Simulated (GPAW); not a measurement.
# CuF2 (P4/mmm) in GPAW: a series of runs

The runs below take CuF2 through band structure, with PBEsol, PBEsol+U.

Program: GPAW 26.7.0. These are calculated values, not measurements. Logs are shortened: lines on timing, memory, paths and dates and some standing lists are left out, and cuts for length are marked. The log counts tension as positive stress, the text compression.

### Step 1. Starting point

Symmetry: P4/mmm, No. 123, tetragonal system. The conventional cell has a = 3.747 Å, b = 3.747 Å, c = 3.607 Å, α = 90.00°, β = 90.00°, γ = 90.00°. Cu (site symmetry 4/mmm) is surrounded by 4 F at 1.87 Å. F (site symmetry mmm) has 2 Cu at 1.87 Å as nearest neighbours.

The cell comes from a database or a generator and needn't be the stable form of this composition.

### Step 2. Band structure, PBEsol

run.py reads:

```python
from ase import Atoms
from ase.dft.bandgap import bandgap
from ase.io import write
from ase.units import GPa
from gpaw import GPAW, PW, setup_paths

setup_paths.insert(0, '.')

atoms = Atoms(['Cu', 'F', 'F'],
              cell=[[3.747011, 0.0, 0.0],
                    [0.0, 3.747011, 0.0],
                    [0.0, 0.0, 3.607305]],
              scaled_positions=[[0.0, 0.0, 0.0],
                                [0.0, 0.5, 0.0],
                                [0.5, 0.0, 0.0]],
              pbc=True)

calc = GPAW(mode=PW(800),
            xc='PBEsol',
            kpts={'size': (7, 7, 7), 'gamma': True},
            occupations={'name': 'fermi-dirac', 'width': 0.05},
            nbands=25,
            convergence={'density': 1e-05, 'energy': 1e-05},
            maxiter=150,
            txt='gpaw.txt')
atoms.calc = calc
energy = atoms.get_potential_energy()
forces = atoms.get_forces()
stress = atoms.get_stress()
calc.write('gs.gpw')
write('result.traj', atoms)
print(f'Energy: {energy:.6f} eV')
print('Forces (eV/A):')
print(forces.round(4))
print('Stress (GPa):', (stress / GPa).round(3))
print('Fermi level:', round(calc.get_fermi_level(), 4), 'eV')
print(f'Gap: {bandgap(calc)[0]:.4f} eV, direct: {bandgap(calc, direct=True)[0]:.4f} eV')

path = atoms.cell.bandpath('GXMGZRAZ,XR,MA', npoints=60, eps=1e-4)
bs_calc = calc.fixed_density(kpts=path, symmetry='off', nbands=39,
                             convergence={'bands': 'CBM+6.0', 'eigenstates': 1e-6}, txt='bands.txt')
bs = bs_calc.band_structure()
bs.write('bs.json')
print(f'Gap on the path: {bandgap(bs_calc)[0]:.4f} eV')
```

Potentials or basis: PAW data sets generated in the run's folder for this functional, pw.

The run is started by

```sh
> gpaw-setup -f PBEsol Cu F
> OMP_NUM_THREADS=1 python run.py
```

gpaw.txt:

```text
__  _  _
 | _ |_)|_||  |
 |__||  | ||/\| - 26.7.0

Input parameters:
  mode=PW(ecut=800.0),
  convergence={'density': 1e-05, 'energy': 1e-05},
  kpts=MonkhorstPack(size=(7, 7, 7), gamma=True),
  maxiter=150,
  nbands=25,
  occupations=Occupations(name='fermi-dirac', width=0.05),
  xc=XC(name='PBEsol')

Diagonalizing LCAO Hamiltonian
Converting LCAO to pw mode
   .--------.
  /|        |
 * |        |
 | |        |
 | .--------.
 |/        /
 Cu--F----*

Atoms  # Å, Bohr magnetons
|   | symbol |        x |        y |        z |    initial magnetic moments |
|---|--------|----------|----------|----------|-----------------------------|
| 0 |     Cu | 0.000000 | 0.000000 | 0.000000 | ( 0.0000,  0.0000,  0.0000) |
| 1 |      F | 0.000000 | 1.873506 | 0.000000 | ( 0.0000,  0.0000,  0.0000) |
| 2 |      F | 1.873506 | 0.000000 | 0.000000 | ( 0.0000,  0.0000,  0.0000) |

Unit cell  # Å
| periodic |        x |        y |        z |  lengths |    angles |
|----------|----------|----------|----------|----------|-----------|
|      yes | 3.747011 | 0.000000 | 0.000000 | 3.747011 | 90.000000 |
|      yes | 0.000000 | 3.747011 | 0.000000 | 3.747011 | 90.000000 |
|      yes | 0.000000 | 0.000000 | 3.607305 | 3.607305 | 90.000000 |

Number of symmetries: 16
Symmetry operations  # r_c * U_cc + t_c -> r_c
|    | kind |            matrix            |
|----|------|------------------------------|
|  0 |  E   |  1, 0, 0,  0, 1, 0,  0, 0, 1 |
|  1 |  σ   |  1, 0, 0,  0, 1, 0,  0, 0,-1 |
|  2 |  σ   |  1, 0, 0,  0,-1, 0,  0, 0, 1 |
|  3 |  C2  |  1, 0, 0,  0,-1, 0,  0, 0,-1 |
|  4 |  σ   |  0, 1, 0,  1, 0, 0,  0, 0, 1 |
|  5 |  C2  |  0, 1, 0,  1, 0, 0,  0, 0,-1 |
|  6 |  C4  |  0, 1, 0, -1, 0, 0,  0, 0, 1 |
|  7 |  S4  |  0, 1, 0, -1, 0, 0,  0, 0,-1 |
|  8 |  C4  |  0,-1, 0,  1, 0, 0,  0, 0, 1 |
|  9 |  S4  |  0,-1, 0,  1, 0, 0,  0, 0,-1 |
| 10 |  σ   |  0,-1, 0, -1, 0, 0,  0, 0, 1 |
| 11 |  C2  |  0,-1, 0, -1, 0, 0,  0, 0,-1 |
| 12 |  σ   | -1, 0, 0,  0, 1, 0,  0, 0, 1 |
| 13 |  C2  | -1, 0, 0,  0, 1, 0,  0, 0,-1 |
| 14 |  C2  | -1, 0, 0,  0,-1, 0,  0, 0, 1 |
| 15 |  i   | -1, 0, 0,  0,-1, 0,  0, 0,-1 |

BZ-sampling:
  Number of BZ points: 343
  Number of IBZ points: 40

  Monkhorst-Pack size: [7, 7, 7]
  Monkhorst-Pack shift: [0, 0, 0]

K-points  # in reciprocal-cell coordinates
|     |                                coordinates |     weight |
|-----|--------------------------------------------|------------|
|   0 | (  0.00000000,   0.00000000,   0.00000000) | 0.00291545 |
|   1 | (  0.00000000,   0.00000000,   0.14285714) | 0.00583090 |
|   2 | (  0.00000000,   0.00000000,   0.28571429) | 0.00583090 |
|   3 | (  0.00000000,   0.00000000,   0.42857143) | 0.00583090 |
|   4 | (  0.14285714,   0.00000000,   0.00000000) | 0.01166181 |
|   5 | (  0.14285714,   0.00000000,   0.14285714) | 0.02332362 |
|   6 | (  0.14285714,   0.00000000,   0.28571429) | 0.02332362 |
|   7 | (  0.14285714,   0.00000000,   0.42857143) | 0.02332362 |
|   8 | (  0.14285714,   0.14285714,   0.00000000) | 0.01166181 |
|   9 | (  0.14285714,   0.14285714,   0.14285714) | 0.02332362 |
| ... |                                            |            |
|  39 | (  0.42857143,   0.42857143,   0.42857143) | 0.02332362 |

Plane wave coefficients: 2632
Cutoff: 800.0 eV

Spin-components: 1 (collinear spins)
Bands:           25
Projectors:      16
Spin-degeneracy: 2
Datatype:        complex128

Parallelization:
  kpt:    1
  domain: 1
  band:   1

Density:
  Valence electrons: 25.0
  Components: 1
  Grid points: [25 25 24]
  Charge: 0.0  # |e|

Potential:
  Grid points: [25 25 24]

species:
  Cu:
    name:    Copper
    Z:       29.0
    valence: 11
    core:    18
    charge:  0.0  # [|e|]
    compensation charges:
      type: gauss
      rc: 0.33  # [Å]
      lmax: 2
    cutoffs:
      filter: 2.06  # [Å]
      core: 2.43  # [Å]
    projectors
    | kind |    occ | energy [eV] | rcut [Å] |
    |------|--------|-------------|----------|
    |   4s |  1.000 |      -4.607 |    1.164 |
    |   4p |  0.000 |      -0.637 |    1.164 |
    |   3d | 10.000 |      -5.060 |    1.058 |
    |    s |        |      22.604 |    1.164 |
    |    p |        |      26.574 |    1.164 |
    |    d |        |      22.151 |    1.058 |

    Using partial waves for Cu as LCAO basis

  F:
    name:    Fluorine
    Z:       9.0
    valence: 7
    core:    2
    charge:  0.0  # [|e|]
    compensation charges:
      type: gauss
      rc: 0.20  # [Å]
      lmax: 2
    cutoffs:
      filter: 1.14  # [Å]
      core: 0.74  # [Å]
    projectors
    | kind |    occ | energy [eV] | rcut [Å] |
    |------|--------|-------------|----------|
    |   2s |  2.000 |     -29.719 |    0.635 |
    |   2p |  5.000 |     -11.050 |    0.635 |
    |    s |        |      -2.507 |    0.635 |
    |    p |        |      16.162 |    0.635 |
    |    d |        |       0.000 |    0.635 |

    Using partial waves for F as LCAO basis

Reference energy: -50396.506780  # eV

eigensolver:
  PPCG
  Converge bands: occupied
  niter=2

density mixing:
  MSR1-Mixer
  Pratt-step length: 0.05
  Maximum mixing coefficient: 0.75
  Old densities: 10
  SVD Regularization: 0.005
  Good broyden scale: 1.0
  Trust region scale: 1.0
  Backstep threshold: 4.0
  History deletion threshold: 6.0
  Fourier metric: weight=20.0, sigma=0.015

occupation numbers:
  Fermi-Dirac:
    width: 0.0500  # eV

poisson solver:
  ecut: 6400.0  # eV

xc functional:
  name: PBEsol with 2 nearest neighbor stencil

convergence criteria:
- Maximum integral of absolute [dens]ity change: 1e-05 electrons / valence electron
- Maximum [total energy] change in last 3 cyles: 1e-05 eV / valence electron
- Maximum integral of absolute [eigenst]ate change: 4e-08 eV^2 / valence electron
maximum number of iterations: 150

SCF iterations
|iter     | |      energy | eigst |  dens |
|---------|-|-------------|-------|-------|
|iter:   1| |  -15.408200 | -0.35 |       |
|iter:   2| |  -14.274996 | -1.78 | -1.03 |
|iter:   3| |  -12.153052 | -0.83 | -1.09 |
|iter:   4| |  -12.059234 | -2.74 | -1.50 |
|iter:   5| |  -12.020832 | -2.64 | -1.73 |
|iter:   6| |  -12.020791 | -4.30 | -2.73 |
|iter:   7| |  -12.020808c| -5.46 | -2.98 |
|iter:   8| |  -12.020801c| -6.08 | -3.50 |
|iter:   9| |  -12.020801c| -7.62c| -4.35 |
|iter:  10| |  -12.020801c| -7.43c| -4.75 |
|iter:  11| |  -12.020801c| -8.29c| -5.53c|

Converged in 11 steps
Energy contributions relative to reference atoms: (reference = -50396.506780)

Energy contributions:
  Kinetic:          -0.879466
  Coulomb:          -2.198054
  Zero:              0.265893
  External:          0.000000
  Xc:               -9.205085
  Entropy:          -0.008179
  Spinorbit:         0.000000
  ----------------------------
  Free energy:     -12.024891
  Extrapolated:    -12.020801

dipole moment: (-19.313182, -19.313182, -29.369788)  # |e|*Ang

Fermi level: -1.054
Eigenvalues  # (at kpt = [0.000, 0.000, 0.000])
| band index |      eig [eV] | occ [0-2] |
|------------|---------------|-----------|
|          0 |       -23.353 |     2.000 |
|        ... |               |           |
|          5 |        -3.398 |     2.000 |
|          6 |        -3.305 |     2.000 |
|          7 |        -3.305 |     2.000 |
|          8 |        -3.000 |     2.000 |
|          9 |        -2.669 |     2.000 |
|         10 |        -2.584 |     2.000 |
[... 8 lines left out ...]
|         19 |        15.506 |     0.000 |
|         20 |        18.828 |     0.000 |
|        ... |               |           |
|         24 |        22.270 |     0.000 |

No gap
No difference between direct/indirect transitions

Forces  # eV/Ang
|       x |       y |       z |
|---------|---------|---------|
| 0.00000 | 0.00000 | 0.00000 |  # Cu   0
| 0.00000 | 0.00000 | 0.00000 |  # F    1
| 0.00000 | 0.00000 | 0.00000 |  # F    2

Stress tensor  # eV/Ang^3
|        x |        y |        z |
|----------|----------|----------|
| 0.021731 | 0.000000 | 0.000000 |
| 0.000000 | 0.021731 | 0.000000 |
| 0.000000 | 0.000000 | 0.009333 |

# Writing to gs.gpw (mode='')
```

bands.txt:

```text
Diagonalizing LCAO Hamiltonian
Converting LCAO to pw mode
convergence criteria:
- Maximum integral of absolute [eigenst]ate change: 1e-06 eV^2 / valence electron
maximum number of iterations: 150

SCF iterations
|iter     | |      energy | eigst |  dens |
|---------|-|-------------|-------|-------|
|iter:   1| |             | +0.46 |       |
[... 64 lines left out ...]
         [0.        , 0.5       , 0.5       ],
         [0.5       , 0.5       , 0.        ],
         [0.5       , 0.5       , 0.08333333],
         [0.5       , 0.5       , 0.16666667],
         [0.5       , 0.5       , 0.25      ],
         [0.5       , 0.5       , 0.33333333],
         [0.5       , 0.5       , 0.41666667],
         [0.5       , 0.5       , 0.5       ]])),
  maxiter=150,
  nbands=39,
  occupations=Occupations(name='fermi-dirac', width=0.05),
  symmetry=Symmetry(point_group=False, time_reversal=False),
  xc=XC(name='PBEsol')
```

It took 48 s on 1 thread of AMD EPYC 7R43 (Zen 3), shared host; peak memory 0.37 GiB.

Results:

| Quantity | Value |
| --- | --- |
| Free energy | -12.0249 eV |
| Pressure | -2.8 GPa |
| Band gap along the path | none (metal or under the smearing width) |

Levels at the corners of the path, in eV from the Fermi level:
| point | band 9 | band 10 | band 11 | band 12 | band 13 | band 14 |
| --- | --- | --- | --- | --- | --- | --- |
| Γ | -1.95 | -1.62 | -1.53 | -1.53 | -1.48 | 3.25 |
| X | -1.56 | -1.52 | -0.72 | -0.48 | -0.35 | 6.07 |
| M | -1.38 | -0.58 | -0.48 | -0.48 | 1.72 | 7.94 |
| Γ | -1.95 | -1.62 | -1.53 | -1.53 | -1.48 | 3.25 |
| Z | -1.94 | -1.61 | -1.61 | -1.48 | -1.20 | 6.21 |
| R | -1.59 | -1.25 | -0.71 | -0.53 | -0.04 | 6.29 |
| A | -0.85 | -0.57 | -0.52 | -0.52 | 1.72 | 5.96 |
| Z | -1.94 | -1.61 | -1.61 | -1.48 | -1.20 | 6.21 |
| X | -1.56 | -1.52 | -0.72 | -0.48 | -0.35 | 6.07 |
| R | -1.59 | -1.25 | -0.71 | -0.53 | -0.04 | 6.29 |
| M | -1.38 | -0.58 | -0.48 | -0.48 | 1.72 | 7.94 |
| A | -0.85 | -0.57 | -0.52 | -0.52 | 1.72 | 5.96 |

Caveat: with these Cu and Au data sets, volumes or pressures lay over 1.5 % or 2 GPa off other programs in two to four cells of ten; an odd number of electrons without spin polarisation forces a metal; a magnetic or distorted state may lie lower; the run has no spin polarisation; semilocal functionals often make such compounds metallic where correlation or magnetic order opens a gap, which also shifts bond lengths.

### Step 3. Band structure, PBEsol+U

run.py, as its differences from that of step 2:

```diff
@@ -21,2 +21,3 @@
             occupations={'name': 'fermi-dirac', 'width': 0.05},
+            setups={'Cu': ':d,1.0'},
             nbands=25,
```

Potentials or basis: PAW data sets generated in the run's folder for this functional, pw.

The run is started by

```sh
> gpaw-setup -f PBEsol Cu F
> OMP_NUM_THREADS=1 python run.py
```

It took 49 s on 1 thread of AMD EPYC 7R43 (Zen 3), shared host; peak memory 0.37 GiB.

It converged, with:

| Quantity | Value |
| --- | --- |
| Free energy | -11.9389 eV |
| Pressure | -2.9 GPa |
| Band gap along the path | none (metal or under the smearing width) |

Stress tensor (GPa, compression positive):
```
-3.62  0.00  0.00
 0.00 -3.62  0.00
 0.00  0.00 -1.41
```

Levels at the corners of the path, in eV from the Fermi level:
```csv
point,band 9,band 10,band 11,band 12,band 13,band 14
Γ,-2.23,-1.86,-1.85,-1.85,-1.49,3.27
X,-1.84,-1.80,-0.92,-0.69,-0.34,6.09
M,-1.52,-0.84,-0.69,-0.69,1.73,7.95
Γ,-2.23,-1.86,-1.85,-1.85,-1.49,3.27
Z,-2.21,-1.92,-1.92,-1.49,-1.48,6.24
R,-1.91,-1.47,-0.91,-0.75,-0.07,6.33
A,-1.09,-0.82,-0.75,-0.75,1.73,6.02
Z,-2.21,-1.92,-1.92,-1.49,-1.48,6.24
X,-1.84,-1.80,-0.92,-0.69,-0.34,6.09
R,-1.91,-1.47,-0.91,-0.75,-0.07,6.33
M,-1.52,-0.84,-0.69,-0.69,1.73,7.95
A,-1.09,-0.82,-0.75,-0.75,1.73,6.02
```

Caveat: with these Cu and Au data sets, volumes or pressures lay over 1.5 % or 2 GPa off other programs in two to four cells of ten; an odd number of electrons without spin polarisation forces a metal; a magnetic or distorted state may lie lower; the run has no spin polarisation; U without spin polarisation on a metal has little footing.

### Step 4. Band structure, PBEsol+U

run.py, as its differences from that of step 3:

```diff
@@ -21,3 +21,3 @@
             occupations={'name': 'fermi-dirac', 'width': 0.05},
-            setups={'Cu': ':d,1.0'},
+            setups={'Cu': ':d,2.0'},
             nbands=25,
```

The run is started by

```sh
> gpaw-setup -f PBEsol Cu F
> OMP_NUM_THREADS=1 python run.py
```

It took 49 s on 1 thread of AMD EPYC 7R43 (Zen 3), shared host; peak memory 0.37 GiB.

The run converged. Its results:

```
Free energy             : -11.8628 eV
Pressure                : -2.9 GPa
Band gap along the path : none (metal or under the smearing width)
```

Stress tensor (GPa, compression positive):
```
-3.75  0.00  0.00
 0.00 -3.75  0.00
 0.00  0.00 -1.34
```

Levels at the corners of the path, in eV from the Fermi level:
```tsv
point	band 11	band 12	band 13	band 14
Γ	-2.18	-2.13	-1.50	3.29
X	-1.10	-0.90	-0.34	6.10
M	-0.89	-0.89	1.74	7.97
Γ	-2.18	-2.13	-1.50	3.29
Z	-2.19	-1.77	-1.50	6.28
R	-1.09	-0.97	-0.09	6.38
A	-0.96	-0.96	1.74	6.07
Z	-2.19	-1.77	-1.50	6.28
X	-1.10	-0.90	-0.34	6.10
R	-1.09	-0.97	-0.09	6.38
M	-0.89	-0.89	1.74	7.97
A	-0.96	-0.96	1.74	6.07
```

Caveat: with these Cu and Au data sets, volumes or pressures lay over 1.5 % or 2 GPa off other programs in two to four cells of ten; an odd number of electrons without spin polarisation forces a metal; a magnetic or distorted state may lie lower; the run has no spin polarisation; U without spin polarisation on a metal has little footing.

### Step 5. Band structure, PBEsol+U

run.py, as its differences from that of step 4:

```diff
@@ -21,3 +21,3 @@
             occupations={'name': 'fermi-dirac', 'width': 0.05},
-            setups={'Cu': ':d,2.0'},
+            setups={'Cu': ':d,3.0'},
             nbands=25,
```

The run is started by

```sh
> gpaw-setup -f PBEsol Cu F
> OMP_NUM_THREADS=1 python run.py
```

Wall time 48 s (1 thread of AMD EPYC 7R43 (Zen 3), shared host); peak memory 0.37 GiB.

It converged, with:

- Free energy: -11.7962 eV
- Pressure: -3.0 GPa
- Band gap along the path: none (metal or under the smearing width)

Stress tensor (GPa, compression positive):
```
-3.87  0.00  0.00
 0.00 -3.87  0.00
 0.00  0.00 -1.27
```

Levels at the corners of the path, in eV from the Fermi level:
| point | band 9 | band 10 | band 11 | band 12 | band 13 | band 14 |
| --- | --- | --- | --- | --- | --- | --- |
| Γ | -2.41 | -2.29 | -2.19 | -2.19 | -1.52 | 3.32 |
| X | -2.50 | -2.31 | -1.26 | -1.08 | -0.34 | 6.11 |
| M | -1.48 | -1.31 | -1.08 | -1.08 | 1.75 | 7.98 |
| Γ | -2.41 | -2.29 | -2.19 | -2.19 | -1.52 | 3.32 |
| Z | -2.52 | -2.17 | -2.17 | -2.07 | -1.52 | 6.31 |
| R | -2.56 | -1.98 | -1.25 | -1.17 | -0.11 | 6.43 |
| A | -1.47 | -1.28 | -1.16 | -1.16 | 1.75 | 6.12 |
| Z | -2.52 | -2.17 | -2.17 | -2.07 | -1.52 | 6.31 |
| X | -2.50 | -2.31 | -1.26 | -1.08 | -0.34 | 6.11 |
| R | -2.56 | -1.98 | -1.25 | -1.17 | -0.11 | 6.43 |
| M | -1.48 | -1.31 | -1.08 | -1.08 | 1.75 | 7.98 |
| A | -1.47 | -1.28 | -1.16 | -1.16 | 1.75 | 6.12 |

Caveat: with these Cu and Au data sets, volumes or pressures lay over 1.5 % or 2 GPa off other programs in two to four cells of ten; an odd number of electrons without spin polarisation forces a metal; a magnetic or distorted state may lie lower; the run has no spin polarisation; U without spin polarisation on a metal has little footing.

### Step 6. Band structure, PBEsol+U

run.py, as its differences from that of step 5:

```diff
@@ -21,3 +21,3 @@
             occupations={'name': 'fermi-dirac', 'width': 0.05},
-            setups={'Cu': ':d,3.0'},
+            setups={'Cu': ':d,4.0'},
             nbands=25,
```

Potentials or basis: PAW data sets generated in the run's folder for this functional, pw.

The run is started by

```sh
> gpaw-setup -f PBEsol Cu F
> OMP_NUM_THREADS=1 python run.py
```

It took 48 s on 1 thread of AMD EPYC 7R43 (Zen 3), shared host; peak memory 0.37 GiB.

It converged, with:

* Free energy: -11.7388 eV
* Pressure: -3.1 GPa
* Band gap along the path: none (metal or under the smearing width)

Stress tensor (GPa, compression positive):
```
-4.00  0.00  0.00
 0.00 -4.00  0.00
 0.00  0.00 -1.21
```

Levels at the corners of the path, in eV from the Fermi level:
| point | band 11 | band 12 | band 13 | band 14 |
| --- | --- | --- | --- | --- |
| Γ | -2.17 | -2.17 | -1.54 | 3.34 |
| X | -1.39 | -1.24 | -0.34 | 6.13 |
| M | -1.24 | -1.24 | 1.76 | 8.00 |
| Γ | -2.17 | -2.17 | -1.54 | 3.34 |
| Z | -2.15 | -2.15 | -1.54 | 6.35 |
| R | -1.38 | -1.35 | -0.12 | 6.48 |
| A | -1.34 | -1.34 | 1.76 | 6.18 |
| Z | -2.15 | -2.15 | -1.54 | 6.35 |
| X | -1.39 | -1.24 | -0.34 | 6.13 |
| R | -1.38 | -1.35 | -0.12 | 6.48 |
| M | -1.24 | -1.24 | 1.76 | 8.00 |
| A | -1.34 | -1.34 | 1.76 | 6.18 |

Caveat: with these Cu and Au data sets, volumes or pressures lay over 1.5 % or 2 GPa off other programs in two to four cells of ten; an odd number of electrons without spin polarisation forces a metal; a magnetic or distorted state may lie lower; the run has no spin polarisation; U without spin polarisation on a metal has little footing.

### Step 7. The runs side by side

```csv
level,U,pressure (GPa)
PBEsol,-,-2.8
PBEsol+U,Cu d U = 1 eV,-2.9
PBEsol+U,Cu d U = 2 eV,-2.9
PBEsol+U,Cu d U = 3 eV,-3.0
PBEsol+U,Cu d U = 4 eV,-3.1
```

Alike in all rows: task band structure; potentials or basis PAW data sets generated in the run's folder for this functional, pw; no spin polarisation; cell as given; k mesh 7 × 7 × 7; cutoff (eV) 800; smearing fermi-dirac 0.05 eV.

Caveats: with these Cu and Au data sets, volumes or pressures lay over 1.5 % or 2 GPa off other programs in two to four cells of ten; an odd number of electrons without spin polarisation forces a metal; a magnetic or distorted state may lie lower; the run has no spin polarisation; U without spin polarisation on a metal has little footing (some runs); semilocal functionals often make such compounds metallic where correlation or magnetic order opens a gap, which also shifts bond lengths (some runs).

Absolute energies hang on the potentials; compare differences alone.
